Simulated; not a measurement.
**TiAl: the effect of functional**

TiAl:

```xyz
2
Lattice="3.2414 0.0000 0.0000 0.0000 3.2414 0.0000 0.0000 0.0000 3.2414" Properties=species:S:1:pos:R:3 pbc="T T T"
Ti    0.0000    0.0000    0.0000
Al    1.6207    1.6207    1.6207
```

The cell comes from a database or a generator and needn't be the stable form of this composition.

The cell isn't the ideal one: volume scaled by 1.06.

Alike in all runs:

| Property | Result |
| --- | --- |
| Program | unnamed code |
| Task | single point |
| Potentials or basis | all-electron LAPW, scalar-relativistic |
| Basis error allowed | 0.001 eV/atom |
| k mesh | 8 × 8 × 8 |
| Occupations | fermi-dirac, width 0.05 eV |
| Spin | no spin polarisation |

```csv
functional,cutoff,pressure (GPa)
LDA,196 eV (chosen from the basis error),-11.0
PBEsol,195 eV (chosen from the basis error),?
r2SCAN,195 eV (chosen from the basis error),-6.7
```

Q: What does the run with functional PBEsol give?

A: Pressure -8.0 GPa.

Wall-clock times with 2 atoms in the input: LDA single point, 12 s; PBEsol single point, 13 s; r2SCAN single point, 18 s. They ran on one thread of Intel Xeon at 2.5 GHz (Skylake/Cascade Lake). Each time covers all that its run computed. The hosts were shared, so the times are rough. The program was a development build.
